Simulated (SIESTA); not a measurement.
BiS under changes of volume

One of the cells (44.490 Å³/atom); the others are scaled copies at fixed shape and fractional positions:

```
CELL_PARAMETERS angstrom
2.86596 -2.82309 0.00000
2.86596 2.82309 0.00000
-1.66927 0.00000 10.99758
ATOMIC_POSITIONS crystal
Bi 0.81083 0.81083 0.65729
Bi 0.18918 0.18918 0.34271
S 0.26639 0.26639 0.61440
S 0.73361 0.73361 0.38560
```

| Property | Result |
| --- | --- |
| Program | SIESTA 5.4.2 |
| Functional | PBE |
| Potentials or basis | PseudoDojo 0.4 standard (PBE files) |
| Basis | DZP (energy shift 0.003 Ry; two zetas on semicore shells) |
| Grid cutoff | 500 Ry |
| Energy shift | 0.003 Ry |
| k mesh | 7 × 7 × 3 |
| Occupations | fermi-dirac, width 0.05 eV |
| Spin | no spin polarisation |

| volume (Å³/atom) | energy over the lowest point (meV/atom) | largest force (eV/Å) |
| --- | --- | --- |
| 41.001 | 45.08 | 0.801 |
| 41.873 | 26.70 | 0.623 |
| 42.745 | ? | ? |
| 44.490 | 0.51 | 0.159 |
| 45.362 | 0.00 | 0.093 |
| 46.235 | 2.85 | 0.108 |

What does the run at 42.745 Å³/atom give?

Energy over the lowest point 13.45 meV/atom; largest force 0.459 eV/Å.

Worked out: A Birch-Murnaghan fit of order 3 (a polynomial in V^(-2/3)) to the other rows has its minimum at 45.06 Å³/atom with B0 = V·E''(V) = 34 GPa and B' = 4.2 at fixed shape and positions, which overstates the stiffness. It gives 13.46 meV/atom at 42.745 Å³/atom, against the run's 13.45.

Energies are extrapolated to zero smearing.

Caveats: the basis of atomic orbitals isn't converged, which shifts pressures, moduli and gaps.

Cost: 6 timed runs behind this (PBE single point; inputs of 4 atoms) needed 33 to 40 s of wall time each (median 37 s), on one thread of Arm Neoverse V1. Launch command of the longest: `siesta < BiS.fdf > BiS.out 2>&1`. The hosts were shared, so the times are rough.
